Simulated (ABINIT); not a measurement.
The system is TePd.

```
CELL_PARAMETERS angstrom
4.15210 0.00000 0.00000
-2.07605 3.59582 0.00000
0.00000 0.00000 5.67190
ATOMIC_POSITIONS crystal
Te 0.66667 0.33333 0.75000
Te 0.33333 0.66667 0.25000
Pd 0.00000 0.00000 0.50000
Pd 0.00000 0.00000 0.00000
```

Base run:

| Quantity | Value |
| --- | --- |
| Program | ABINIT 10.8.3 (patched build) |
| Functional | PBEsol |
| Potentials or basis | PseudoDojo NC SR PBEsol v0.4.1 standard |
| Cutoff | 1116 eV |
| k mesh | 7 × 7 × 5 |
| Occupations | fermi-dirac, width 0.05 eV |
| Spin | no spin polarisation |

Its results: band gap on the k mesh none (metal or under the smearing width); pressure -0.3 GPa.

Question: The run is repeated on the same cell with these changes: functional from PBEsol to LDA-PZ; potentials or basis from PseudoDojo NC SR PBEsol v0.4.1 standard to JTH PAW LDA v2.0; cutoff from 1116 eV to 626 eV; valence electrons from 68 to 48. What comes out?

Answer: Band gap on the k mesh none (metal or under the smearing width); pressure -2.4 GPa.

Not every run made on this cell is shown here.

Wall time of the runs with 4 atoms in the input: PBEsol single point, 5.2 min on one thread of Arm Neoverse V2; LDA-PZ band structure, 7.5 min on one thread of Arm Neoverse V1. Launch command: `abinit run.abi > log 2>&1`. Each time covers all that its run computed. The hosts were shared, so the times are rough.
